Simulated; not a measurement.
**Formation energy of CrAuTe₄**

Level of theory: DFT, PBE, scalar-relativistic, collinear spin; plane waves to 420 eV with PAW datasets, Γ-centred 6×8×4 mesh, 0.05 eV Gaussian smearing; PAW files: the program's generated set soft_2.

The chain of runs began from a structure of the Materials Project database, expanded in volume; all values here are this work's own. Such entries can be computed or ordered models and not known phases.

The structure is monoclinic, space group P2/m (No. 10). The conventional cell has a = 5.563 Å, b = 4.071 Å, c = 7.574 Å, α = 90.00°, β = 90.24°, γ = 90.00°. Au (site symmetry 2/m) has 4 Te at 2.72 Å as nearest neighbours. Cr (site symmetry 2/m) has 6 Te at 2.72 to 2.76 Å as nearest neighbours. Around Te (site symmetry m) lie 2 Au at 2.72 Å and 1 Cr at 2.72 Å. Te (site symmetry m) has 2 Cr at 2.76 Å and 1 Te at 2.89 Å as nearest neighbours. (Shells end 15 % past the nearest neighbour.)

The elements were computed in their standard states with the same datasets, cutoff and functional. The compound's run is ferromagnetic, with site spin moments Cr 2.86; Te -0.06 μB. Absolute energies hang on the potentials; compare differences alone.

Energy of the relaxed cell (6 atoms, smearing extrapolated to zero): -44447.772 eV. Elements, in eV/atom: Au -13149.329, Cr -3377.749, Te -6979.958.

**Question.** What is the formation energy?

**Answer.** [-44447.772 − (1 × -13149.329 + 1 × -3377.749 + 4 × -6979.958)] / 6 = -0.14 eV/atom, or -14 kJ per mole of atoms.

The value is for 0 K, without zero-point energy. A negative value shows stability against the elements alone, not against other compounds or structures.

These numbers lack spin–orbit coupling. The run wasn't fully tested for a lower electronic state. Site moments are of spin, integrated over atomic spheres. Only parallel moments were tried, so the real magnetic order may be another.

Time and hardware: the run behind this (6 atoms in its input, 3 SCF iterations) took 2.1 min on 4 threads of Arm Neoverse V2, with a peak memory of 2.7 GiB. Command: `dft run input.yaml --threads 4 --pin off --max-ram 7168MiB --backend cpu --events-out ev --progress --plain --runs-dir out`. The host was shared, and the program was a development build.
